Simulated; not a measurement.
Theory: DFT PBE, scalar-relativistic, plane waves, PAW.

Cutoff 420 eV; k points 8×8×6 on the computed 4-atom cell (Γ-centred); Gaussian smearing, width 0.02 eV; no spin polarisation.

```xyz
4
Lattice="3.2238 0.0000 0.0000 0.0000 3.2238 0.0000 0.0000 0.0000 5.2183" Properties=species:S:1:pos:R:3 pbc="T T T"
B     1.6119    0.0000    1.3249
B     0.0000    1.6119    3.8934
F     1.6119    0.0000    4.4742
F     0.0000    1.6119    0.7441
```

Q: Is this geometry at equilibrium? Which atom feels the largest force?

A: It isn't. Atom 1 (B) feels (0.00, 0.00, -1.29) eV/Å, 1.292 eV/Å in size, and symmetry-related atoms feel the same size.

Q: Give all forces and the stress.

A:
```json
{"atom": "B1", "Fx": "0.000", "Fy": "0.000", "Fz": "-1.292"}
{"atom": "B2", "Fx": "0.000", "Fy": "0.000", "Fz": "1.292"}
{"atom": "F3", "Fx": "0.000", "Fy": "0.000", "Fz": "0.925"}
{"atom": "F4", "Fx": "0.000", "Fy": "0.000", "Fz": "-0.925"}
```
Stress (GPa, compression positive):
```
 -3.36   0.00   0.00
  0.00  -3.36   0.00
  0.00   0.00 -13.23
```

The cell holds layers, and where no dispersion correction was added their binding is poorly described.

Cost: the PBE single point behind this (4 atoms in its input) took 1.4 s of wall time on one thread (processor not recorded). The command was `dft run input.yaml --threads 1 --pin off --max-ram 1331MiB --backend cpu --events-out ev --progress --plain --runs-dir out`. The program was a development build.
